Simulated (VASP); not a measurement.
# NaCoO2 (R-3m) in VASP: further runs

One crystal, NaCoO2, is run at these levels: PBEsol+U; tasks: electric field gradients.

All numbers are computed with VASP 6.6.1; they aren't measurements. Logs are shortened: lines on timing, memory, paths and dates and some standing lists are left out, and cuts for length are marked.

### 1 Starting point

Symmetry: R-3m, No. 166, trigonal system. The conventional cell has a = 2.881 Å, b = 2.881 Å, c = 15.440 Å, α = 90.00°, β = 90.00°, γ = 120.00°. Na (site symmetry -3m) is surrounded by 6 O at 2.30 Å. Co (site symmetry -3m) is surrounded by 6 O at 1.93 Å. Around O (site symmetry 3m) lie 3 Co at 1.93 Å.

The cell is a database's computed one.

### 2 Electric field gradients, PBEsol+U, collinear spin, ferromagnetic start

Contents of INCAR:

```
ALGO = Fast ; EDIFF = 1E-7
ENCUT = 520 ; GGA = PS
ISIF = 2 ; ISMEAR = -1
ISPIN = 2 ; LASPH = T
LCHARG = F ; LDAU = T
LDAUJ = 0 0 0 ; LDAUL = -1 2 -1
LDAUPRINT = 1 ; LDAUTYPE = 2
LDAUU = 0 3.3 0 ; LEFG = T
LMAXMIX = 4 ; LORBIT = 11
LREAL = F ; LWAVE = F
MAGMOM = 0 4 0 0 ; NELM = 120
PREC = Accurate ; SIGMA = 0.02
```

Contents of KPOINTS:

```
k-points
0
Gamma
  13 13 13
```

Contents of POSCAR:

```
NaCoO2
1.0
    1.4406845822      0.8317796313      5.1466551420
   -1.4406845822      0.8317796313      5.1466551420
    0.0000000000     -1.6635592627      5.1466551420
Na Co O
1 1 2
Direct
    0.0000000000      0.0000000000      0.0000000000
    0.5000000000      0.5000000000      0.5000000000
    0.2305929400      0.2305929400      0.2305929400
    0.7694070600      0.7694070600      0.7694070600
```

Potentials or basis: VASP PAW PBE potentials, release 64 (Na_pv, Co, O).

Started as:

```sh
$ cat potpaw_PBE.64/Na_pv/POTCAR potpaw_PBE.64/Co/POTCAR potpaw_PBE.64/O/POTCAR > POTCAR
$ mpirun -np 1 vasp_std > vasp.out
```

OUTCAR:

```text
EDIFF = 1E-7
   ENCUT = 520
   GGA = PS
   ISIF = 2
   ISMEAR = -1
   ISPIN = 2
   LASPH = T
   LORBIT = 11
   LREAL = F
   NELM = 120
   PREC = Accurate

 ion  position               nearest neighbor table
   1  0.000  0.000  0.000-   4 2.30   3 2.30   4 2.30   4 2.30   3 2.30   3 2.30
   2  0.500  0.500  0.500-   3 1.93   4 1.93   3 1.93   3 1.93   4 1.93   4 1.93
   3  0.231  0.231  0.231-   2 1.93   2 1.93   2 1.93   1 2.30   1 2.30   1 2.30
   4  0.769  0.769  0.769-   2 1.93   2 1.93   2 1.93   1 2.30   1 2.30   1 2.30

  LATTYP: Found a trigonal (rhomboedric) cell.
 ALAT       =     5.4088343080
 COS(alpha) =     0.8581071678

  Lattice vectors:

 A1 = (   1.4406845822,   0.8317796313,   5.1466551420)
 A2 = (  -1.4406845822,   0.8317796313,   5.1466551420)
 A3 = (   0.0000000000,  -1.6635592627,   5.1466551420)

Analysis of symmetry for initial positions (statically):
=====================================================================
 Subroutine PRICEL returns:
 Original cell was already a primitive cell.

 Routine SETGRP: Setting up the symmetry group for a
 trigonal (rhombohedral) supercell.

 Subroutine GETGRP returns: Found 12 space group operations
 (whereof 12 operations were pure point group operations)
 out of a pool of 12 trial point group operations.

The static configuration has the point symmetry D_3d.

Analysis of symmetry for dynamics (positions and initial velocities):
=====================================================================
 Subroutine PRICEL returns:
 Original cell was already a primitive cell.

 Routine SETGRP: Setting up the symmetry group for a
 trigonal (rhombohedral) supercell.

 Subroutine GETGRP returns: Found 12 space group operations
 (whereof 12 operations were pure point group operations)
 out of a pool of 12 trial point group operations.

The dynamic configuration has the point symmetry D_3d.

Analysis of structural, dynamic, and magnetic symmetry:
=====================================================================
 Subroutine PRICEL returns:
 Original cell was already a primitive cell.

 Routine SETGRP: Setting up the symmetry group for a
 trigonal (rhombohedral) supercell.

 Subroutine GETGRP returns: Found 12 space group operations
 (whereof 12 operations were pure point group operations)
 out of a pool of 12 trial point group operations.

The overall configuration has the point symmetry D_3d.

 Subroutine INISYM returns: Found 12 space group operations
 (whereof 12 operations are pure point group operations),
 and found     1 'primitive' translations

----------------------------------------------------------------------------------------

                                     Primitive cell

  volume of cell :      37.0044

  direct lattice vectors                    reciprocal lattice vectors
     1.440684582  0.831779631  5.146655142     0.347057230  0.200373585  0.064766984
    -1.440684582  0.831779631  5.146655142    -0.347057230  0.200373585  0.064766984
     0.000000000 -1.663559263  5.146655142     0.000000000 -0.400747170  0.064766984

  length of vectors
     5.408834308  5.408834308  5.408834308     0.405947111  0.405947111  0.405947111

  position of ions in fractional coordinates (direct lattice)
     0.000000000  0.000000000  0.000000000
     0.500000000  0.500000000  0.500000000
     0.230592940  0.230592940  0.230592940
[... 132 lines left out ...]
 -0.0000  0.0429 -0.0000  0.0000  1.0225

spin component  2

  0.2533 -0.0000  0.0000  0.1466  0.0000
 -0.0000  0.2657 -0.0000 -0.0000  0.1466
  0.0000 -0.0000  0.9597  0.0000 -0.0000
  0.1466 -0.0000  0.0000  0.2657  0.0000
  0.0000  0.1466 -0.0000  0.0000  0.2533

 occupancies and eigenvectors

  o =  0.1128  v =  0.0000  0.0000  0.0000  0.0000  0.0000  0.0000  0.6919 -0.0000  0.0000 -0.7220      0.0000  0.0000  0.0000  0.0000  0.0000  0.0000  0.0000  0.0000  0.0000  0.0000
  o =  0.1128  v =  0.0000  0.0000  0.0000  0.0000  0.0000 -0.7220  0.0000  0.0000  0.6919  0.0000      0.0000  0.0000  0.0000  0.0000  0.0000  0.0000  0.0000  0.0000  0.0000  0.0000
  o =  0.4062  v =  0.0000  0.0000  0.0000  0.0000  0.0000  0.0000  0.7220  0.0000  0.0000  0.6919      0.0000  0.0000  0.0000  0.0000  0.0000  0.0000  0.0000  0.0000  0.0000  0.0000
  o =  0.4062  v =  0.0000  0.0000  0.0000  0.0000  0.0000  0.6919  0.0000  0.0000  0.7220  0.0000      0.0000  0.0000  0.0000  0.0000  0.0000  0.0000  0.0000  0.0000  0.0000  0.0000
  o =  0.9597  v =  0.0000  0.0000  0.0000  0.0000  0.0000  0.0000 -0.0000  1.0000  0.0000 -0.0000      0.0000  0.0000  0.0000  0.0000  0.0000  0.0000  0.0000  0.0000  0.0000  0.0000
  o =  0.9800  v =  0.0000 -0.0000  1.0000  0.0000  0.0000  0.0000  0.0000  0.0000  0.0000  0.0000      0.0000  0.0000  0.0000  0.0000  0.0000  0.0000  0.0000  0.0000  0.0000  0.0000
  o =  0.9856  v =  0.0000  0.6519  0.0000  0.0000 -0.7583  0.0000  0.0000  0.0000  0.0000  0.0000      0.0000  0.0000  0.0000  0.0000  0.0000  0.0000  0.0000  0.0000  0.0000  0.0000
  o =  0.9856  v = -0.7583  0.0000 -0.0000  0.6519 -0.0000  0.0000  0.0000  0.0000  0.0000  0.0000      0.0000  0.0000  0.0000  0.0000  0.0000  0.0000  0.0000  0.0000  0.0000  0.0000
  o =  1.0723  v =  0.0000 -0.7583  0.0000  0.0000 -0.6519  0.0000  0.0000  0.0000  0.0000  0.0000      0.0000  0.0000  0.0000  0.0000  0.0000  0.0000  0.0000  0.0000  0.0000  0.0000
  o =  1.0723  v = -0.6519  0.0000  0.0000 -0.7583  0.0000  0.0000  0.0000  0.0000  0.0000  0.0000      0.0000  0.0000  0.0000  0.0000  0.0000  0.0000  0.0000  0.0000  0.0000  0.0000

 number of electron      28.0000008 magnetization       3.9999888

 Free energy of the ion-electron system (eV)
  ---------------------------------------------------
  ext. energy  EPLUGINS =         0.00000000
  ---------------------------------------------------
  free energy    TOTEN  =       -22.07760754 eV

  energy without entropy =      -22.07760754  energy(sigma->0) =      -22.07760754

 E-fermi :   5.9064     XC(G=0): -11.8807

 val. band max:        5.5899528244   @ k =   0.4615   0.4615   0.4615
 cond. band min:       6.2305708073   @ k =   0.0000   0.0000   0.0000
 fundamental gap:      0.6406179829
 Fermi energy:         5.9064007205

 spin component 1

 k-point     1 :       0.0000    0.0000    0.0000
  band No.  band energies     occupation
      1     -16.7076      1.00000
      2     -16.4519      1.00000
      3     -16.4519      1.00000
      4     -14.1328      1.00000
      5     -11.9839      1.00000
      6      -2.3619      1.00000
[... 1097 lines left out ...]
     19      17.5328      0.00000
     20      18.9918      0.00000

 [... further k-points ...]
[... 5 lines left out ...]
  --------------------------------------------------------------------------------------
  -------------------------------------------------------------------------------------
  Total        5.3850146      5.3850146      4.3902814     -0.0000000     -0.0000000      0.0000000
  in kB      233.1545829    233.1545829    190.0856942     -0.0000000     -0.0000000      0.0000000
  external PRESSURE =     218.7982867 kB  Pullay stress =       0.0000000 kB

 VOLUME and BASIS-vectors are now :
 -----------------------------------------------------------------------------
  energy-cutoff  :      520.00
  volume of cell :       37.00
      direct lattice vectors                 reciprocal lattice vectors
     1.440684582  0.831779631  5.146655142     0.347057230  0.200373585  0.064766984
    -1.440684582  0.831779631  5.146655142    -0.347057230  0.200373585  0.064766984
     0.000000000 -1.663559263  5.146655142     0.000000000 -0.400747170  0.064766984

 POSITION                                       TOTAL-FORCE (eV/Angst)
 -----------------------------------------------------------------------------------
      0.00000      0.00000      0.00000         0.000000     -0.000000      0.000000
      0.00000     -0.00000      7.71998        -0.000000     -0.000000      0.000000
      0.00000     -0.00000      3.56035         0.000000     -0.000000      1.596996
      0.00000     -0.00000     11.87962         0.000000      0.000000     -1.596996
 -----------------------------------------------------------------------------------
    total drift:                               -0.000000     -0.000000      0.000000

  FREE ENERGIE OF THE ION-ELECTRON SYSTEM (eV)
  ---------------------------------------------------
  free  energy   TOTEN  =       -22.0776075433 eV

  energy  without entropy=      -22.0776075424  energy(sigma->0) =      -22.07760754

 Electric field gradients (V/A^2)
---------------------------------------------------------------------
 ion       V_xx      V_yy      V_zz      V_xy      V_xz      V_yz
---------------------------------------------------------------------
   1       8.002     8.002   -16.004    -0.000     0.000     0.000
   2     102.203   102.203  -204.406     0.000    -0.000     0.000
   3       8.277     8.277   -16.554    -0.000    -0.000     0.000
   4       8.277     8.277   -16.554     0.000     0.000     0.000
---------------------------------------------------------------------

 Electric field gradients after diagonalization (V/A^2)
 (convention: |V_zz| > |V_xx| > |V_yy|)
----------------------------------------------------------------------
 ion       V_xx      V_yy      V_zz     asymmetry (V_yy - V_xx)/ V_zz
----------------------------------------------------------------------
   1       8.002     8.002   -16.004       0.000
   2     102.203   102.203  -204.406       0.000
   3       8.277     8.277   -16.554       0.000
   4       8.277     8.277   -16.554       0.000
----------------------------------------------------------------------

           NMR quadrupolar parameters

 Cq : quadrupolar parameter    Cq=e*Q*V_zz/h
 eta: asymmetry parameters     (V_yy - V_xx)/ V_zz
 Q  : nuclear electric quadrupole moment in mb (millibarn)
----------------------------------------------------------------------
 ion       Cq(MHz)       eta       Q (mb)
----------------------------------------------------------------------
   1      -0.039       0.000       1.000
   2      -0.494       0.000       1.000
   3      -0.040       0.000       1.000
   4      -0.040       0.000       1.000
----------------------------------------------------------------------

 total charge

# of ion       s       p       d       tot
------------------------------------------
    1        0.078   6.022   0.000   6.100
    2        0.439   0.680   7.057   8.176
    3        1.557   3.498   0.000   5.055
    4        1.557   3.498   0.000   5.055
--------------------------------------------------
tot          3.631  13.698   7.057  24.386

 magnetization (x)

# of ion       s       p       d       tot
------------------------------------------
    1        0.005   0.006   0.000   0.012
    2        0.012   0.019   3.094   3.125
    3        0.019   0.344   0.000   0.363
    4        0.019   0.344   0.000   0.363
--------------------------------------------------
tot          0.055   0.713   3.094   3.862
```

Wall time 9.4 min (1 thread of Intel Xeon 6975P-C (Granite Rapids), shared host); peak memory 0.51 GiB.

Results:

| Property | Result |
| --- | --- |
| Free energy | -22.0776 eV |
| Pressure | 21.9 GPa |
| Largest force | 1.597 eV/Å |
| Band gap on the k mesh | 0.64 eV, indirect (least direct gap 0.65 eV) |
| Net moment | 4.00 μB per cell |
| Site moments | Na +0.01; Co +3.12; O +0.36 μB |
| Valence electrons inside the program's atomic spheres | Na 6.10; Co 8.18; O 5.05 |

Forces on the atoms (eV/Å):
```
Na   0.000  0.000  0.000
Co   0.000  0.000  0.000
O    0.000  0.000  1.597
O    0.000  0.000 -1.597
```

Levels at points of the mesh, in eV from the valence-band top:
Spin up:
```csv
k point,band 14,band 15,band 16,band 17,band 18,band 19
"(0.00, 0.00, 0.00)",-1.82,-0.06,-0.06,4.19,8.08,10.19
```
Spin down:
| k point | band 9 | band 10 | band 11 | band 12 | band 13 | band 14 | band 15 | band 16 |
| --- | --- | --- | --- | --- | --- | --- | --- | --- |
| (0.00, 0.00, 0.00) | -1.40 | -1.07 | -1.07 | -0.99 | 0.64 | 0.64 | 2.99 | 2.99 |

Electric field gradients, principal values (V/Å²):
```tsv
atom	Vxx	Vyy	Vzz
1 Na	8.002	8.002	-16.004
2 Co	102.203	102.203	-204.406
3 O	8.277	8.277	-16.554
4 O	8.277	8.277	-16.554
```

Eigenvalues of the final occupation matrices:
```
    site  spin  trace               eigenvalues
site 2 d     1   5.10  0.98 0.99 0.99 1.07 1.07
site 2 d     2   2.00  0.11 0.11 0.41 0.41 0.96
```

Caveat: the PAW data sets were made with another functional, which shifts forces and pressure a little; an odd mesh through Γ misses points on the zone boundary, where band edges often lie; a cell with one magnetic atom can't hold antiferromagnetic order, which such compounds often take. The state reached can hang on the start; a lower one may exist.

(Part 1 of 3 ends here.)
